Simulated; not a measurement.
## AlIr: single point with r2SCAN0

The system is AlIr.

```
CELL_PARAMETERS angstrom
2.99455 0.00000 0.00000
0.00000 2.99455 0.00000
0.00000 0.00000 2.99455
ATOMIC_POSITIONS crystal
Ir 0.50000 0.50000 0.50000
Al 0.00000 0.00000 0.00000
```

The cell comes from a database or a generator and needn't be the stable form of this composition.

| Quantity | Value |
| --- | --- |
| Program | unnamed code |
| Task | single point |
| Functional | r2SCAN0 |
| Potentials or basis | built-in PAW |
| Cutoff | 500 eV (not typed: the program's choice for these potentials) |
| k mesh | 5 × 5 × 5 |
| Occupations | fermi-dirac, width 0.05 eV |
| Spin | no spin polarisation |

| Item | Value |
| --- | --- |
| Pressure | -6.9 GPa |
| Band gap on the k mesh | 2.29 eV, indirect (least direct gap 3.88 eV) |

Levels at points of the mesh, in eV from the valence-band top:
```tsv
k point	band 8	band 9	band 10	band 11	band 12	band 13
(0.00, 0.00, 0.00)	-1.64	-1.64	-1.64	6.82	6.82	6.82
```

Wall time 8.6 s on 1 × NVIDIA H100 80GB HBM3 with 2 threads of AMD EPYC 7R13 Processor (Zen 3), on a shared host, peak memory 1.7 GiB.

Caveat: odd divisions of the mesh miss points on the zone boundary, where band edges often lie, so the gap on the mesh can be too wide; spin-orbit coupling is left out, which moves the levels of the heavy elements; the PAW data sets come from PBE, with cores solved anew for the run's functional, which leaves a small shift of forces and pressure; the thresholds are loose for stress. A k mesh can miss the band edges.
